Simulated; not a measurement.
**TiMo under strain**

The calculation used DFT PBE, scalar-relativistic, plane waves, PAW. Run with 420 eV cutoff, 14×10×10 k-mesh, Gaussian smearing of 0.10 eV, no spin polarisation.

Starting point, cell and atoms relaxed:

```yaml
crystal:
  lattice:
    - [3.18408, 0.00000, 0.00000]
    - [0.00000, 4.66307, 0.00000]
    - [0.00000, 0.00000, 4.29901]
  atoms:
    - { symbol: Ti, position: [0.50000, 0.00000, 0.50000] }
    - { symbol: Ti, position: [0.00000, 0.50000, 0.50000] }
    - { symbol: Mo, position: [0.00000, 0.00000, 0.00000] }
    - { symbol: Mo, position: [0.50000, 0.50000, 0.00000] }
```

Deformation: c alone is stretched, the rest of the cell is held and the atoms relax, all within the symmetry that the strain leaves. Energies are extrapolated to zero smearing. On this cell's mesh the reference holds a stress of up to 0.18 GPa.

| strain (%) | ΔE (meV/atom) | a (Å) | b (Å) | c (Å) |
| --- | --- | --- | --- | --- |
| -4.5 | 27.3 | 3.184 | 4.663 | 4.106 |
| -3.0 | 11.6 | 3.184 | 4.663 | 4.170 |
| -1.5 | 2.7 | 3.184 | 4.663 | 4.235 |
| +0.0 | 0.0 | 3.184 | 4.663 | 4.299 |
| +1.5 | 2.8 | 3.184 | 4.663 | 4.363 |
| +3.0 | 10.7 | 3.184 | 4.663 | 4.428 |
| +4.5 | 23.0 | 3.184 | 4.663 | 4.492 |

(1) What stiffness (1/V) d²E/dε² at zero strain does a cubic fit over all points give?

Results:

(1) A cubic fit gives (1/V) d²E/dε² = 249 GPa at zero strain (the elastic constant along c at held a and b).

Timing: 7 of the runs behind this (PBE single point; inputs of 4 atoms) took 19 to 54 s of wall time each (median 28 s), on one thread (processor not recorded). The program was a development build.
